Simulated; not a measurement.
# Computed properties of In2O3 (corundum)

Measured values to be reproduced:
- band gap: 3.08 eV (optical gap from linear extrapolation of the absorption edge; UV-visible absorption, Tauc-type extrapolation; powder; Tauc-type extrapolation of powder absorption edge; transition type (direct or indirect) not stated; optical onset may differ from fundamental gap; “Fabrication and performance enhancement of an In2O3/BiVO4 heterojunction for N-butanol gas sensing applications”, 2024, pmc:11650617)

The calculated numbers come from an electronic-structure code. The values are computed, non-magnetic.

The cell is In2O3 (corundum); cell and atoms were relaxed with r2SCAN. The symmetry is R-3c (No. 167, trigonal); a = 5.508 Å, c = 14.563 Å in the conventional setting, 12.75 Å³ an atom. In is surrounded by 6 O at 2.13–2.26 Å; O is surrounded by 4 In at 2.13–2.26 Å.

```cif
data_structure
_symmetry_space_group_name_H-M 'R-3c:H'
_symmetry_Int_Tables_number 167
_cell_length_a 5.5076
_cell_length_b 5.5076
_cell_length_c 14.5630
_cell_angle_alpha 90.000
_cell_angle_beta 90.000
_cell_angle_gamma 120.000
_cell_volume 382.57
loop_
_atom_site_label
_atom_site_type_symbol
_atom_site_symmetry_multiplicity
_atom_site_Wyckoff_symbol
_atom_site_fract_x
_atom_site_fract_y
_atom_site_fract_z
_atom_site_occupancy
In1 In 12 c 0.66667 0.33333 0.19037 1
O1 O 18 e 0.37005 0.33333 0.08333 1
```

Relaxed lattice by functional, symmetry kept:

| functional | k mesh | a (Å) | c (Å) | volume (Å³/atom) |
| --- | --- | --- | --- | --- |
| PBE | 6×6×6 | 5.576 | 14.756 | 13.24 |
| r2SCAN | 6×6×6 | 5.508 | 14.563 | 12.75 |
| PBEsol | 6×6×6 | 5.512 | 14.537 | 12.75 |
| LDA | 6×6×6 | 5.462 | 14.373 | 12.38 |

On this one geometry the levels give:
```tsv
level	k mesh	gap (eV)	kind	edges	least direct gap (eV)	rough cost
LDA	6×6×6	1.10	indirect	(0, 0.193, -0.198) → Γ	1.15	16 core-seconds
PBE	6×6×6	1.22	indirect	Γ–S₀ (0.50) → Γ	1.27	28 core-seconds
PBE+SOC	6×6×6	1.22	indirect	(0, 0.193, -0.198) → Γ	1.26	3 core-minutes
r2SCAN	6×6×6	1.80	indirect	(0, 0.193, -0.198) → Γ	1.84	30 core-seconds
HSE06	4×4×4	2.73	indirect	(0, 0.193, -0.198) → Γ	2.74	9 core-minutes
DDH-PBE0	4×4×4	2.95	indirect	(0, 0.193, -0.198) → Γ	2.97	13 core-minutes
PBE0	4×4×4	3.42	indirect	(0, 0.193, -0.198) → Γ	3.43	9 core-minutes
```
PBE, PBE+SOC: smearing of 0.02 eV; the others have fixed occupations.
Wave cutoffs: 420 eV, 500 eV (r2SCAN).
Points off the special ones are mesh points or PBE's searched band edges, reused at the other levels. Set aside, since their points miss a band edge that the other levels read or their mesh is too coarse: LC-ωPBE.
Costs come from shared machines and give only the order; PBE's includes the band path. The runs had 4 threads of Arm Neoverse V2 (shared host).

The HSE06 gap is indirect, 2.73 eV (k = (0, 0.193, -0.198) to Γ), below the direct gap of 2.74 eV at Γ. Least and direct gap differ so little that the kind isn't settled. Spin-orbit coupling changes the PBE gap by 0.00 eV, to 1.22 eV.

r2SCAN covers 38 % of the step from PBE to HSE06, while HSE06 needs about 15 times r2SCAN's cost (on a coarser mesh). Spin-orbit coupling moves the least or the direct gap by up to 0.01 eV, so it can be left out where a tenth of an eV counts. Direct and least gap lie within 0.04 eV at some levels, so the kind of gap isn't settled.

On the PBEsol cell (a = 5.512 Å, c = 14.537 Å), with PBEsol: The zone-centre optical frequencies run from 122 to 588 cm⁻¹, none imaginary (the rest of the zone wasn't tested). The long-range field leaves the highest mode where it is. By the program's warning the force constants, and with them frequencies and ε⁰, aren't converged on this mesh. The clamped-ion dielectric constant comes out as 5.24 along x and y, 4.98 along z. With the ions relaxed, ε⁰ is 12.2 along x and y, 15.2 along z. Born charges, averaged over directions: In +3.36, O -2.24 e.

Set against measured values:
- Gap, measured 3.08 eV (optical): LDA 1.10 (-1.98), PBE 1.22 (-1.86), PBE+SOC 1.22 (-1.86), r2SCAN 1.80 (-1.28), HSE06 2.73 (-0.35), DDH-PBE0 2.95 (-0.13), PBE0 3.42 (+0.34) eV.
Measured gaps include zero-point and thermal shifts, optical ones also the exciton binding, and spin-orbit coupling, which only the levels marked +SOC hold. Reports marked as nanostructured, strained, doped, implanted or mixed samples, and transport gaps, were set aside.

Coordinates of k points refer to the reciprocal vectors of the primitive cell of the runs.

The meshes of the hybrids are coarse, so their gaps aren't converged to the digits shown.
